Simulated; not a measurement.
## K₂Se: frozen-core PAW against all-electron methods

```
CELL_PARAMETERS angstrom
-0.07676 3.79962 3.79962
3.79962 -0.07676 3.79962
3.79962 3.79962 -0.07676
ATOMIC_POSITIONS crystal
K 0.25000 0.25000 0.25000
K 0.75000 0.75000 0.75000
Se 0.00000 0.00000 0.00000
```

Atom numbers follow the list: K1, K2, Se3.

The cell comes from COD entry 1011376, which wasn't checked; take it as a given geometry. The listed cell was then made from it by scaling, straining or moving an atom.

Levels of theory: DFT, LDA, PAW with the program's default frozen-core files, scalar-relativistic; DFT, LDA, all-electron LAPW, scalar-relativistic.

For PAW: a Γ-centred 6×6×6 k mesh, Fermi–Dirac smearing of 0.03 eV, cutoff 420 eV, no spin polarisation; the PAW files were made with PBE, and the program remakes their frozen cores for this functional. LAPW targets a basis error of 1 meV/atom. The runs share mesh, smearing and spin set-up. Plane-wave (PAW) pressures include the program's estimate of the Pulay term.

Stress and pressure are positive in compression.

The change that made this cell: equal xy, yz and zx engineering shear strains of -2 %.

PAW results:

```tsv
quantity	PAW
pressure (GPa)	-1.46
stress yz (GPa)	0.20
stress xz (GPa)	0.20
stress xy (GPa)	0.20
force on K1, y (eV/Å)	0.022
band gap (eV)	1.878
```

Problem. What does LAPW (all electrons) give for the same quantities?

Solution. 
```json
{"quantity": "pressure (GPa)", "LAPW": "-1.46"}
{"quantity": "stress yz (GPa)", "LAPW": "0.20"}
{"quantity": "stress xz (GPa)", "LAPW": "0.20"}
{"quantity": "stress xy (GPa)", "LAPW": "0.20"}
{"quantity": "force on K1, y (eV/Å)", "LAPW": "0.022"}
{"quantity": "band gap (eV)", "LAPW": "1.878"}
```

Run times: of two timed runs behind this (inputs of 3 atoms), the shorter needed 5.3 s of wall time and the longer 15 s, on one thread of Arm Neoverse V1. Launch command: `dft run input.yaml --threads 1 --pin off --max-ram 4096MiB --backend cpu --events-out ev --progress --plain --runs-dir out`. The hosts were shared with other jobs. The program was a development build.
